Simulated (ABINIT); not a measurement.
CrB2, 3 atoms in the cell. Symmetry: P6/mmm, No. 191, hexagonal system. The conventional cell has a = 2.970 Å, b = 2.970 Å, c = 3.070 Å, α = 90.00°, β = 90.00°, γ = 120.00°. Cr (site symmetry 6/mmm) is surrounded by 12 B at 2.30 Å. Around B (site symmetry -6m2) lie 3 B at 1.71 Å. 

| Quantity | Value |
| --- | --- |
| Program | ABINIT 10.8.3 (patched build) |
| Task | single point |
| Functional | LDA |
| Potentials or basis | PseudoDojo NC SR LDA v0.4.1 standard |
| Cutoff | 1088 eV |
| k mesh | 8 × 8 × 7 |
| Occupations | fermi-dirac, width 0.05 eV |
| Spin | collinear spin, ferromagnetic start |
| Starting moments | [3.0, 0.0, 0.0] μB |

Potentials or basis: PseudoDojo NC SR LDA v0.4.1 standard.

Command:

```console
$ abinit run.abi > log 2>&1
```

Hardware: 1 thread of Arm Neoverse V2, on a shared host.

Problem. How long does it take, and how much memory?

Solution. Run time: 87 s on 1 thread of Arm Neoverse V2, on a shared host, peak memory 0.1 GiB. Counts: scf iterations 16, mpi ranks 1, k points 40, bands 15, plane waves 1932.
